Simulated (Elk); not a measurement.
# Density of states of CaSe

Space group F-43m (No. 216). a = 6.600 Å, b = 6.600 Å, c = 6.600 Å, α = 90.00°, β = 90.00°, γ = 90.00°
```json
{"atom": "Ca", "site": "4a", "symmetry": "-43m", "x": "0.0000", "y": "0.0000", "z": "0.0000"}
{"atom": "Se", "site": "4d", "symmetry": "-43m", "x": "0.2500", "y": "0.2500", "z": "0.7500"}
```

The runs use the primitive cell with vectors (0.000, 3.300, 3.300), (3.300, 0.000, 3.300), (3.300, 3.300, 0.000) Å, to which the k mesh refers.

Symmetry: F-43m, No. 216, cubic system. The conventional cell has a = 6.600 Å, b = 6.600 Å, c = 6.600 Å, α = 90.00°, β = 90.00°, γ = 90.00°. Ca (site symmetry -43m) is surrounded by 4 Se at 2.86 Å. Around Se (site symmetry -43m) lie 4 Ca at 2.86 Å.

Structure from Materials Project entry mp-1008223 (possibly hypothetical), not relaxed further.

Theory: Elk 11.2.3 with local patches, DFT, TB-mBJ exchange potential with LDA correlation, all-electron APW+lo, Dirac cores, scalar-relativistic bands.

Settings: a Γ-centred 7×7×7 k mesh, Fermi–Dirac smearing of 0.0136 eV, R·Kmax = 8 on the mean sphere radius, lmax = 10, no spin polarisation; local orbitals for empty d or f shells were added to the species files; no run of a second program bears this one out, and levels, gaps and moments can depend on Elk's basis and start.

States per eV and cell, averaged over 0.4 eV, from -10.2 to 6.9 eV, with energies (bin centres) from the valence-band top; empty bins are left out. The partial columns, the largest 3 alone, are parts inside the muffin-tin spheres by angular momentum, or the part between the spheres (interstitial), summed over atoms of an element.

```tsv
E (eV)	total	interstitial	Ca d	Se p
-10.1	1.85	0.38	0.01	0.00
-9.7	3.34	0.68	0.01	0.00
-1.3	0.03	0.01	0.00	0.01
-0.9	2.82	1.34	0.05	1.33
-0.5	3.90	1.74	0.10	1.94
-0.1	6.69	2.64	0.30	3.62
0.3	2.13	0.82	0.11	1.17
4.5	0.35	0.20	0.13	0.00
4.9	1.80	0.97	0.72	0.02
5.3	2.83	1.33	1.30	0.05
5.7	4.89	2.02	2.50	0.11
6.1	4.54	1.72	2.52	0.09
6.4	2.63	0.73	1.78	0.04
6.8	5.36	1.32	3.71	0.13
```

Q: Which of the resolved shells contributes most in the top eV of the valence band?

A: Se p, with 51 % of all states there; Ca d follows with 3 %.

Run time: a run of the Elk calculation behind this (2 atoms in its input) took 70 s on one thread of Arm Neoverse V2. Launch command: `OMP_NUM_THREADS=1 elk`. The host was shared, so the time is rough.
